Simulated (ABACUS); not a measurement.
# SiC (Moissanite 3C) (F-43m) in ABACUS: further runs

The runs below take SiC (Moissanite 3C) through single point, relaxation of cell and atoms, with r2SCAN, BP86.

Everything below comes from runs of ABACUS 3.10.1. Logs are shortened: lines on timing, memory, paths and dates and some standing lists are left out, and cuts for length are marked.

**Experimental background.**

“Insight into the structural, elastic and electronic properties of a new orthorhombic 6O-SiC polytype”, 2020, pmc:7200658 quotes, for a bulk crystal of SiC: band gap 2.4 eV (indirect).

How close the calculation comes is told below.

### Step 1. Starting point

Symmetry: F-43m, No. 216, cubic system. The conventional cell has a = 4.358 Å, b = 4.358 Å, c = 4.358 Å, α = 90.00°, β = 90.00°, γ = 90.00°. Si (site symmetry -43m) is surrounded by 4 C at 1.89 Å. Around C (site symmetry -43m) lie 4 Si at 1.89 Å.

### Step 2. Single point, r2SCAN

run_abacus.py

```python
"""ABACUS run from a structure file: ASE reads it, the script writes STRU, KPT and INPUT."""
import re
import subprocess
from ase.io import read
from ase.units import Bohr

atoms = read("SiC.cif")
atoms = atoms[(-atoms.numbers).argsort(kind="stable")]  # ABACUS lists atoms element by element
pseudo = {'Si': 'Si_ONCV_PBE-1.2.upf', 'C': 'C_ONCV_PBE-1.2.upf'}
orbital = {'Si': 'Si_confined-atom_7au_2s2p1d.orb', 'C': 'C_confined-atom_6au_2s2p1d.orb'}
magmoms = None
kmesh = [7, 7, 7]
params = {
    'suffix': 'SiC',
    'calculation': 'scf',
    'basis_type': 'lcao',
    'pseudo_dir': './',
    'orbital_dir': './',
    'symmetry': 1,
    'dft_functional': 'MGGA_X_R2SCAN+MGGA_C_R2SCAN',
    'ecutwfc': 100,
    'pseudo_rcut': 10,
    'nspin': 1,
    'nbands': 14,
    'ks_solver': 'genelpa',
    'smearing_method': 'fd',
    'smearing_sigma': 0.00367493,
    'scf_thr': 1e-07,
    'scf_nmax': 100,
    'mixing_type': 'broyden',
    'mixing_beta': 0.7,
    'cal_force': 1,
    'cal_stress': 1,
    'mixing_tau': 1,
    'out_mul': 1,
    'out_chg': 1,
    'out_pot': 2,
    'out_elf': 1,
}

symbols = atoms.get_chemical_symbols()
elements = list(dict.fromkeys(symbols))
lines = ["ATOMIC_SPECIES"] + [f"{e} {atoms.get_masses()[symbols.index(e)]:.4f} {pseudo[e]}" for e in elements]
if orbital:
    lines += ["", "NUMERICAL_ORBITAL"] + [orbital[e] for e in elements]
lines += ["", "LATTICE_CONSTANT", f"{1 / Bohr:.10f}", "", "LATTICE_VECTORS"]
lines += [" ".join(f"{x:.10f}" for x in v) for v in atoms.cell]
lines += ["", "ATOMIC_POSITIONS", "Direct"]
for e in elements:
    lines += ["", e, "0.0", str(symbols.count(e))]
    for i, p in enumerate(atoms.get_scaled_positions(wrap=False)):
        if symbols[i] == e:
            mag = "" if magmoms is None else " mag " + " ".join(str(x) for x in (magmoms[i] if isinstance(magmoms[i], list) else [magmoms[i]]))
            lines.append(" ".join(f"{x:.10f}" for x in p) + " 1 1 1" + mag)
open("STRU", "w").write("\n".join(lines) + "\n")
open("KPT", "w").write("K_POINTS\n0\nGamma\n%d %d %d 0 0 0\n" % tuple(kmesh))
open("INPUT", "w").write("INPUT_PARAMETERS\n" + "".join(f"{k:<20s}{v}\n" for k, v in params.items()))

done = subprocess.run(['mpirun', '-np', '4', 'abacus'])
if done.returncode:
    raise SystemExit(done.returncode)
log = open("OUT.SiC/running_scf.log").read()
print("final energy (eV):", re.findall(r"FINAL_ETOT_IS (\S+)", log))
```

SiC.cif

```cif
data_SiC
_cell_length_a 3.08157135
_cell_length_b 3.08157135
_cell_length_c 3.08157135
_cell_angle_alpha 60.00000000
_cell_angle_beta 60.00000000
_cell_angle_gamma 60.00000000
_space_group_name_H-M_alt 'P1'
_space_group_name_Hall 'P 1'
_space_group_IT_number 1
loop_
_space_group_symop_operation_xyz
'x,y,z'
loop_
_atom_site_label
_atom_site_type_symbol
_atom_site_symmetry_multiplicity
_atom_site_Wyckoff_symbol
_atom_site_fract_x
_atom_site_fract_y
_atom_site_fract_z
_atom_site_occupancy
Si1 Si 1 a 0.0000000000 0.0000000000 0.0000000000 1
C1 C 1 a 0.7500000000 0.7500000000 0.7500000000 1
```

Potentials or basis: SG15 ONCV 1.2 PBE, DZP LCAO (the cutoffs set its grid).

Run with:

```sh
OMP_NUM_THREADS=1 python run_abacus.py > log
```

running log:

```text
ABACUS v3.10.1

               Atomic-orbital Based Ab-initio Computation at UStc

 ------------------------------------------------------------------------------------

 READING GENERAL INFORMATION
                           global_out_dir = OUT.SiC/
                           global_in_card = INPUT
                               pseudo_dir = ./
                              orbital_dir = ./
                                    DSIZE = 4
                                    GSIZE = 1

 READING UNITCELL INFORMATION
                                    ntype = 2
                  lattice constant (Bohr) = 1.88973
              lattice constant (Angstrom) = 1

 READING ATOM TYPE 1
                               atom label = Si
                      L=0, number of zeta = 2
                      L=1, number of zeta = 2
                      L=2, number of zeta = 1
             number of atom for this type = 1

 READING ATOM TYPE 2
                               atom label = C
                      L=0, number of zeta = 2
                      L=1, number of zeta = 2
                      L=2, number of zeta = 1
             number of atom for this type = 1

                        TOTAL ATOM NUMBER = 2
DIRECT COORDINATES
    atom                   x                   y                   z     mag                  vx                  vy                  vz
taud_Si1            0.0000000000        0.0000000000        0.0000000000  0.0000        0.0000000000        0.0000000000        0.0000000000
taud_C1            0.7500000000        0.7500000000        0.7500000000  0.0000        0.0000000000        0.0000000000        0.0000000000

                          Volume (Bohr^3) = 139.636
                             Volume (A^3) = 20.6919

 Lattice vectors: (Cartesian coordinate: in unit of a_0)
             +3.08157                  +0                  +0
             +1.54079            +2.66872                  +0
             +1.54079           +0.889573            +2.51609
 Reciprocal vectors: (Cartesian coordinate: in unit of 2 pi/a_0)
             +0.32451           -0.187356           -0.132481
                   -0           +0.374712           -0.132481
                   +0                  -0           +0.397442
 The esolver type has been set to : ksdft_lcao

                PAO radial cut off (Bohr) = 10

 Read in pseudopotential file is Si_ONCV_PBE-1.2.upf
                     pseudopotential type = NC
          exchange-correlation functional = PBE
                 nonlocal core correction = 0
                        valence electrons = 4
                                     lmax = 1
                           number of zeta = 0
                     number of projectors = 4
                           L of projector = 0
                           L of projector = 0
                           L of projector = 1
                           L of projector = 1
 XC functional updated to : MGGA_X_R2SCAN+MGGA_C_R2SCAN
          exchange-correlation functional = MGGA_X_R2SCAN+MGGA_C_R2SCAN
                PAO radial cut off (Bohr) = 10

 Read in pseudopotential file is C_ONCV_PBE-1.2.upf
                     pseudopotential type = NC
          exchange-correlation functional = PBE
                 nonlocal core correction = 0
                        valence electrons = 4
                                     lmax = 1
                           number of zeta = 0
                     number of projectors = 4
                           L of projector = 0
                           L of projector = 0
                           L of projector = 1
                           L of projector = 1
 XC functional updated to : MGGA_X_R2SCAN+MGGA_C_R2SCAN
          exchange-correlation functional = MGGA_X_R2SCAN+MGGA_C_R2SCAN
     initial pseudo atomic orbital number = 0

 SETUP THE ELECTRONS NUMBER
            electron number of element Si = 4
      total electron number of element Si = 4
             electron number of element C = 4
       total electron number of element C = 4
[... 49 lines left out ...]
                             glayer_minus = [ 5, 5, 5 ]

Find the coordinate range of the input atom(unit:lat0).
                                  min_tau = [ -30.8, -17.8, -12.6 ]
                                  max_tau = [ 35.4, 20.5, 14.5 ]
                                BoxNumber = [ 11, 11, 11 ]

 SETUP EXTENDED REAL SPACE GRID FOR GRID INTEGRATION
                          real space grid = [ 40, 40, 40 ]
                 big cell numbers in grid = [ 8, 8, 8 ]
             meshcell numbers in big cell = [ 5, 5, 5 ]
                        extended fft grid = [ 12, 12, 12 ]
                dimension of extened grid = [ 33, 33, 33 ]
                            UnitCellTotal = 125
              Atom number in sub-FFT-grid = 2
    Local orbitals number in sub-FFT-grid = 26
                                ParaV.nnr = 34629
                                 init_chg = atomic

 LCAO ALGORITHM --------------- ION=   1  ELEC=   1--------------------------------

 Density error is 0.247218957715
----------------------------------------------------------
     Energy           Rydberg                 eV
----------------------------------------------------------
 E_KohnSham     -19.1869544898       -261.0519083280
 E_Harris       -18.0903613371       -246.1319930641
 E_Fermi        0.7072928602         9.6232130528
----------------------------------------------------------
[... 80 lines left out ...]
 Density error is 8.20787506878e-09
----------------------------------------------------------
     Energy           Rydberg                 eV
----------------------------------------------------------
 E_KohnSham     -19.2783921846       -262.2959819898
 E_KS(sigma->0) -19.2783921846       -262.2959819897
 E_Harris       -19.2783921903       -262.2959820669
 E_band         1.8380105415         25.0074163478
 E_one_elec     5.3941761999         73.3915323351
 E_Hartree      2.3329410109         31.7412908459
 E_xc           -6.0742876230        -82.6449229640
 E_Ewald        -20.9312217724       -284.7838822066
 E_entropy(-TS) -0.0000000000        -0.0000000002
 E_descf        0.0000000000         0.0000000000
 E_exx          0.0000000000         0.0000000000
 E_Fermi        0.7607193559         10.3501178187
----------------------------------------------------------

 charge density convergence is achieved
 final etot is -262.29598199 eV
 EFERMI = 10.350117819 eV
The vacuum level is 7.970644391 eV

 STATE ENERGY(eV) AND OCCUPATIONS    NSPIN == 1
 1/20 kpoint (Cartesian) = 0.0000 0.0000 0.0000 (603 pws)
       1       -6.90830     0.00583090
       2        9.41192     0.00583090
       3        9.41192     0.00583090
       4        9.41192     0.00583090
       5        16.7620    1.18203e-58
       6        17.1352    6.77483e-62
       7        17.1352    6.77483e-62
       8        17.1352    6.77483e-62
       9        24.7254        0.00000
      10        24.7254        0.00000
      11        27.7827        0.00000
      12        30.1518        0.00000
      13        30.1518        0.00000
      14        30.1518        0.00000
[... 66 lines left out ...]
       1       -5.45362       0.139942
       2        5.18725       0.139942
       3        7.84405       0.139942
       4        8.01726       0.139942
       5        15.2900    1.73120e-44
       6        17.9282    2.10582e-67
       7        18.8579    1.77032e-75
       8        19.4350    1.72139e-80
       9        22.5540        0.00000
      10        25.8490        0.00000
      11        29.8906        0.00000
      12        32.9188        0.00000
      13        33.6192        0.00000
      14        36.4354        0.00000

[... levels at 14 further k points ...]

 correction force for each atom along direction 1 is 0.0269438
 correction force for each atom along direction 2 is 0.00969338
 correction force for each atom along direction 3 is 0.00858872
------------------------------------------------------------------------------------------
 TOTAL-FORCE (eV/Angstrom)
------------------------------------------------------------------------------------------
                       Si1         0.0000000000         0.0000000000         0.0000000000
                        C1         0.0000000000         0.0000000000         0.0000000000
------------------------------------------------------------------------------------------

----------------------------------------------------------------
 TOTAL-STRESS (KBAR)
----------------------------------------------------------------
        58.8432991596         0.0000000000         0.0000000000
        -0.0000000000        58.8432991584         0.0000000008
         0.0000000000         0.0000000008        58.8432991577
----------------------------------------------------------------
 TOTAL-PRESSURE: 58.843299 KBAR

 --------------------------------------------
 !FINAL_ETOT_IS -262.2959819898165961 eV
 --------------------------------------------
```

Wall time 9.5 s (4 MPI ranks of Intel Xeon 6975P-C (Granite Rapids), shared host); peak memory 0.36 GiB.

Results:

```
Free energy            : -262.2960 eV
Pressure               : 5.9 GPa
Band gap on the k mesh : 1.94 eV, indirect (least direct gap 5.22 eV)
Mulliken charges       : Si +0.25; C -0.25 e
```

Caveat: the atomic orbitals were generated for these runs and aren't a published set; Mulliken charges move with the basis; the potentials were made for another functional, which shifts forces and pressure; an odd mesh through Γ misses points on the zone boundary, where band edges often lie; the basis of atomic orbitals isn't converged, which shifts pressures, moduli and gaps.

### Step 3. Relaxation of cell and atoms, r2SCAN

INPUT

```
INPUT_PARAMETERS
suffix              SiC
calculation         cell-relax
basis_type          lcao
pseudo_dir          ./
orbital_dir         ./
symmetry            1
dft_functional      MGGA_X_R2SCAN+MGGA_C_R2SCAN
ecutwfc             100
pseudo_rcut         10
nspin               1
nbands              8
ks_solver           genelpa
smearing_method     fd
smearing_sigma      0.00367493
scf_thr             1e-07
scf_nmax            100
mixing_type         broyden
mixing_beta         0.7
cal_force           1
cal_stress          1
mixing_tau          1
out_mul             1
relax_nmax          60
force_thr_ev        0.02
relax_method        cg
out_stru            1
stress_thr          0.5
```

STRU

```
ATOMIC_SPECIES
Si 28.0850 Si_ONCV_PBE-1.2.upf
C 12.0110 C_ONCV_PBE-1.2.upf

NUMERICAL_ORBITAL
Si_confined-atom_7au_2s2p1d.orb
C_confined-atom_6au_2s2p1d.orb

LATTICE_CONSTANT
5.8233258895

LATTICE_VECTORS
0.0000000000 0.7071067812 0.7071067812
0.7071067812 0.0000000000 0.7071067812
0.7071067812 0.7071067812 0.0000000000

ATOMIC_POSITIONS
Cartesian

Si
0.0
1
0.0000000000 0.0000000000 0.0000000000 1 1 1

C
0.0
1
1.0606601718 1.0606601718 1.0606601718 1 1 1
```

KPT

```
K_POINTS
0
Gamma
7 7 7 0 0 0
```

Potentials or basis: SG15 ONCV 1.2 PBE, DZP LCAO (the cutoffs set its grid).

Run with:

```sh
OMP_NUM_THREADS=1 mpirun -np 4 abacus > log
```

It took 22 s on 4 MPI ranks of Intel Xeon 6975P-C (Granite Rapids), shared host; peak memory 0.36 GiB.

Results (log left out):

```yaml
Free_energy: -262.3061 eV
Relaxed_volume: 10.63 Å³/atom
Relaxed_cell: a = 3.109 Å, b = 3.109 Å, c = 3.109 Å, α = 60.00°, β = 60.00°, γ = 60.00°
Space_group_after_relaxing_to_0.05_Å: F-43m (No. 216)
Energy_gained_by_relaxing: 5.0 meV/atom
Ionic_steps: 3
Pressure_after_relaxing: 0.0 GPa
Mulliken_charges: Si +0.24; C -0.24 e
```

The path:
| step | energy change (eV) | largest force (eV/Å) | pressure (GPa) | volume (Å³) |
| --- | --- | --- | --- | --- |
| 1 | 0.0000 | 0.0000 | 5.88 | 20.69 |
| 2 | 0.0020 | 0.0000 | -5.89 | 21.89 |
| 3 | -0.0101 | 0.0000 | -0.03 | 21.26 |

Final structure:
```cif
data_structure
_symmetry_space_group_name_H-M 'P 1'
_symmetry_Int_Tables_number 1
_cell_length_a 3.1093
_cell_length_b 3.1093
_cell_length_c 3.1093
_cell_angle_alpha 60.000
_cell_angle_beta 60.000
_cell_angle_gamma 60.000
_cell_volume 21.26
loop_
_atom_site_label
_atom_site_type_symbol
_atom_site_fract_x
_atom_site_fract_y
_atom_site_fract_z
_atom_site_occupancy
Si1 Si 0.00000 0.00000 0.00000 1
C1 C 0.75000 0.75000 0.75000 1
```

Caveat: the atomic orbitals were generated for these runs and aren't a published set; Mulliken charges move with the basis; the potentials were made for another functional, which shifts forces and pressure; the basis of atomic orbitals isn't converged, which shifts pressures, moduli and gaps.

### Step 4. Single point, BP86

Changes to run_abacus.py since step 2:

```diff
@@ -8,6 +8,6 @@
 atoms = atoms[(-atoms.numbers).argsort(kind="stable")]  # ABACUS lists atoms element by element
-pseudo = {'Si': 'Si_ONCV_PBE-1.2.upf', 'C': 'C_ONCV_PBE-1.2.upf'}
-orbital = {'Si': 'Si_confined-atom_7au_2s2p1d.orb', 'C': 'C_confined-atom_6au_2s2p1d.orb'}
+pseudo = {'Si': '14_Si_4_1.9_1.9_pbe_n_v1.0.upf', 'C': '06_C_4_1.2_1.2_pbe_n_v1.0.upf'}
+orbital = {}
 magmoms = None
-kmesh = [7, 7, 7]
+kmesh = [8, 8, 8]
 params = {
@@ -15,8 +15,7 @@
     'calculation': 'scf',
-    'basis_type': 'lcao',
+    'basis_type': 'pw',
     'pseudo_dir': './',
-    'orbital_dir': './',
     'symmetry': 1,
-    'dft_functional': 'MGGA_X_R2SCAN+MGGA_C_R2SCAN',
-    'ecutwfc': 100,
+    'dft_functional': 'GGA_X_B88+GGA_C_P86',
+    'ecutwfc': 82,
     'pseudo_rcut': 10,
@@ -24,6 +23,6 @@
     'nbands': 14,
-    'ks_solver': 'genelpa',
+    'ks_solver': 'dav',
     'smearing_method': 'fd',
     'smearing_sigma': 0.00367493,
-    'scf_thr': 1e-07,
+    'scf_thr': 1e-08,
     'scf_nmax': 100,
@@ -33,7 +32,4 @@
     'cal_stress': 1,
-    'mixing_tau': 1,
-    'out_mul': 1,
     'out_chg': 1,
-    'out_pot': 2,
-    'out_elf': 1,
+    'kpar': 4,
 }
```

SiC.cif is that of step 2.

Potentials or basis: SPMS ONCV 1.0 PBE, plane waves.

Run with:

```sh
OMP_NUM_THREADS=1 python run_abacus.py > log
```

Run time: 5.2 s. Hardware: 4 MPI ranks of Intel Xeon Platinum 8259CL at 2.50GHz (Skylake/Cascade Lake), shared host; peak memory 0.36 GiB.

Results (log left out):

```yaml
Free_energy: -279.9970 eV
Pressure: 4.9 GPa
Band_gap_on_the_k_mesh: 1.46 eV, indirect (least direct gap 4.63 eV)
```

Levels at points of the mesh, in eV from the valence-band top:
| k point | band 1 | band 2 | band 3 | band 4 | band 5 | band 6 | band 7 | band 8 |
| --- | --- | --- | --- | --- | --- | --- | --- | --- |
| (0.00, 0.00, 0.00) | -15.37 | 0.00 | 0.00 | 0.00 | 6.29 | 7.36 | 7.36 | 7.36 |
| (0.50, 0.50, 0.50) | -11.83 | -8.50 | -1.05 | -1.05 | 5.48 | 7.29 | 7.29 | 10.14 |
| (0.50, 0.50, 0.00) | -10.38 | -7.77 | -3.17 | -3.17 | 1.46 | 4.39 | 14.04 | 14.04 |

Caveat: the potentials were made for another functional, which shifts forces and pressure.

### Step 5. Summary

```csv
task,level,potentials or basis,cell,k mesh,cutoff (eV),SCF threshold on the density,eigensolver,max steps of the relaxation,force threshold,optimiser,gap on the mesh (eV),pressure (GPa)
single point,r2SCAN,"SG15 ONCV 1.2 PBE, DZP LCAO (the cutoffs set its grid)",as given,7 × 7 × 7,1361,1e-07,genelpa,-,-,-,1.94,5.9
relaxation of cell and atoms,r2SCAN,"SG15 ONCV 1.2 PBE, DZP LCAO (the cutoffs set its grid)",relaxed,7 × 7 × 7,1361,1e-07,genelpa,60,0.02 eV/Å,cg,-,0.0
single point,BP86,"SPMS ONCV 1.0 PBE, plane waves",as given,8 × 8 × 8,1116,1e-08,dav,-,-,-,1.46,4.9
```

Alike in all rows: no spin polarisation; smearing fermi-dirac 0.05 eV.

Caveats: the potentials were made for another functional, which shifts forces and pressure; the atomic orbitals were generated for these runs and aren't a published set (some runs); the basis of atomic orbitals isn't converged, which shifts pressures, moduli and gaps (some runs); an odd mesh through Γ misses points on the zone boundary, where band edges often lie (some runs).

Absolute energies hang on the potentials; compare differences alone.

### Step 6. Against experiment

Step 2. The gap isn't set beside the deposited one, since this odd mesh misses points on the zone boundary.

Step 4. A measured gap of SiC is 2.4 eV (indirect; quoted in “Insight into the structural, elastic and electronic properties of a new orthorhombic 6O-SiC polytype”, 2020, pmc:7200658); the calculated 1.46 eV misses it by -0.94 eV. The value is that of BP86 on a finite k mesh, which can miss the band edges, without temperature or zero-point motion.
